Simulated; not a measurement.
The system is CoS.

```
CELL_PARAMETERS angstrom
3.62338 0.00000 0.00000
0.00000 3.62338 0.00000
0.00000 0.00000 5.01289
ATOMIC_POSITIONS crystal
Co 0.50000 0.50000 0.00000
Co 0.00000 0.00000 0.00000
S 0.00000 0.50000 0.23491
S 0.50000 0.00000 0.76509
```

Measurements of this composition are mostly on another form, of space group No. 194.

| Property | Result |
| --- | --- |
| Program | unnamed code |
| Task | single point |
| Functional | PBE |
| Potentials or basis | built-in PAW |
| Cutoff | 420 eV (not typed: the program's choice for these potentials) |
| k mesh | 7 × 7 × 6 |
| Occupations | fermi-dirac, width 0.05 eV |
| Spin | collinear spin, ferromagnetic start |
| Starting moments | [2.0, 2.0, 0.0, 0.0] μB |

On this cell: pressure 3.1 GPa; largest force 0.408 eV/Å; net moment 0.95 μB per cell; site moments Co +0.45; S +0.02 μB; band gap on the k mesh none (metal or under the smearing width).

The same run follows on a disturbed copy (atoms moved at random, drawn with an rms of 0.05 Å):

```
CELL_PARAMETERS angstrom
3.62338 0.00000 0.00000
0.00000 3.62338 0.00000
0.00000 0.00000 5.01289
ATOMIC_POSITIONS crystal
Co 0.48949 0.49367 0.99728
Co 0.99892 0.00489 0.99776
S 0.99425 0.50042 0.23479
S 0.49681 0.98716 0.76503
```

What changes?

The energy (extrapolated to zero smearing) moves by +4.1 meV/atom; pressure 3.2 GPa; largest force 0.625 eV/Å; net moment 0.95 μB per cell; site moments Co +0.44, +0.45; S +0.02 μB; band gap on the k mesh none (metal or under the smearing width).

Forces on the atoms (eV/Å):
```
Co   0.333 -0.016  0.130
Co  -0.244 -0.398  0.101
S   -0.126  0.101  0.309
S    0.038  0.314 -0.539
```

Stress tensor (GPa, compression positive):
```
 2.88  0.13 -0.47
 0.13  3.05 -0.57
-0.47 -0.57  3.57
```

Cost: of two timed runs behind this (PBE single point; inputs of 4 atoms), the shorter took 8.8 s of wall time and the longer 49 s, on 2 threads of Arm Neoverse V2. Launch command: `dft run input.yaml --threads 2 --pin off --max-ram 5120MiB --backend cpu --events-out ev --progress --plain --runs-dir out`. The hosts were shared, so the times are rough. The program was a development build.
